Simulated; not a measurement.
# CuSiO3: the cost of one run

Program: an electronic-structure code. Level of theory: DFT r²SCAN, scalar-relativistic, plane waves, PAW. These are calculated values, not measurements.

The runs add the D3(BJ) dispersion term to the functional named.

### Step 1. The system as given

Symmetry: Pmma, No. 51, orthorhombic system. The conventional cell has a = 8.598 Å, b = 2.829 Å, c = 4.625 Å, α = 90.00°, β = 90.00°, γ = 90.00°. Around Si (site symmetry mm2) lie 4 O at 1.61 to 1.66 Å. Cu (site symmetry 2/m) is surrounded by 4 O at 1.91 Å. O (site symmetry m) has 1 Si at 1.61 Å and 2 Cu at 1.91 Å as nearest neighbours. Around O (site symmetry mm2) lie 2 Si at 1.66 Å.

Structure file:

```xyz
10
Lattice="8.5983 0.0000 0.0000 0.0000 2.8286 0.0000 0.0000 0.0000 4.6249" Properties=species:S:1:pos:R:3 pbc="T T T"
Si    6.4488    1.4143    4.2107
Si    2.1496    1.4143    0.4143
Cu    4.2992    0.0000    2.3125
Cu    0.0000    0.0000    2.3125
O     5.1087    1.4143    3.3098
O     3.4896    1.4143    1.3151
O     7.7888    1.4143    3.3098
O     0.8096    1.4143    1.3151
O     2.1496    0.0000    4.1679
O     6.4488    0.0000    0.4570
```

This cell comes from an earlier session at r²SCAN: 11.249 Å³/atom at -0.03 GPa, on a 4×8×6 mesh.

### Step 2. Antiferromagnetic, in the cell as typed

input.yaml

```yaml
crystal:
  lattice:
    - [8.5983478444, 0.0, 0.0]
    - [0.0, 2.8286348497, 0.0]
    - [0.0, 0.0, 4.6249335561]
  atoms:
    - { symbol: Si, position: [0.75, 0.5, 0.9104308769] }
    - { symbol: Si, position: [0.25, 0.5, 0.0895691231] }
    - { symbol: Cu, position: [0.5, 0.0, 0.5], spin: 1.0 }
    - { symbol: Cu, position: [0.0, 0.0, 0.5], spin: -1.0 }
    - { symbol: O, position: [0.5941519041, 0.5, 0.7156466297] }
    - { symbol: O, position: [0.4058480959, 0.5, 0.2843533703] }
    - { symbol: O, position: [0.9058480959, 0.5, 0.7156466297] }
    - { symbol: O, position: [0.0941519041, 0.5, 0.2843533703] }
    - { symbol: O, position: [0.25, 0.0, 0.90118738] }
    - { symbol: O, position: [0.75, 0.0, 0.09881262] }
basis:
  ecutwfc: 500
  ecutrho_ratio: 4
kpoints:
  mp_grid: { grid: [4, 8, 6] }
hamiltonian:
  xc: r2scan
  dispersion: d3bj
scf:
  occupations: { method: gaussian, width: 0.05 }
  lower_state_search: "off"
output:
  forces: true
  stress: true
  eigenvalues: true
  populations: true
magnetization:
  spin_polarized: true
```

On the command line:

```sh
> dft run input.yaml --threads 4 --pin off --max-ram 10240MiB --backend cpu --events-out ev --progress --plain --runs-dir out
```

**Question.** How long does this run take on 4 threads of Intel Xeon at 2.70GHz, shared host, and how much memory does it need?

About 55 s, with a peak of 1.2 GiB.
